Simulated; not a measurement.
Input of a run:

The input input.yaml:

```yaml
crystal:
  lattice:
    - [-1.967, 1.967, 3.286]
    - [1.967, -1.967, 3.286]
    - [1.967, 1.967, -3.286]
  atoms:
    - { symbol: La, position: [0.0, 0.0, 0.0] }
    - { symbol: C, position: [0.597, 0.597, 0.0] }
    - { symbol: C, position: [0.403, 0.403, 0.0] }
hamiltonian:
  xc: pbe
  pseudopotentials: { kind: paw }
  dispersion: d4
kpoints:
  mp_grid: { grid: [10, 10, 10] }
scf:
  occupations: { method: fermi_dirac, width: 0.05 }
output:
  forces: true
  stress: true
relax:
  f_tol: 0.01
  max_steps: 40
  cell: { stress_tol: 0.05 }
```

Potentials or basis: built-in PAW.

Launch:

```bash
$ dft run input.yaml --threads 2 --pin off --max-ram 5632MiB --backend cpu --events-out ev --progress --plain --runs-dir out
```

Problem. Predict the space group after relaxing (to 0.05 Å).

Solution. I4/mmm (No. 139).

Problem. Estimate the relaxed volume.

Solution. 16.67 Å³/atom.

Final structure:
```
La C
1.0
    -1.95526    1.95526    3.27125
     1.95526   -1.95526    3.27125
     1.95526    1.95526   -3.27125
La C
1 2
Direct
  0.00000 0.00000 0.00000
  0.59891 0.59891 0.00000
  0.40109 0.40109 0.00000
```

 The run has no spin-orbit coupling, so splittings on La are missing.

Cost: the PBE+D4 cell relaxation behind this (3 atoms in its input) needed 11 s of wall time on 2 threads of Intel Xeon Platinum 8488C (Sapphire Rapids), with a peak memory of 0.46 GiB. The host was shared, so the time is rough. The program was a development build.
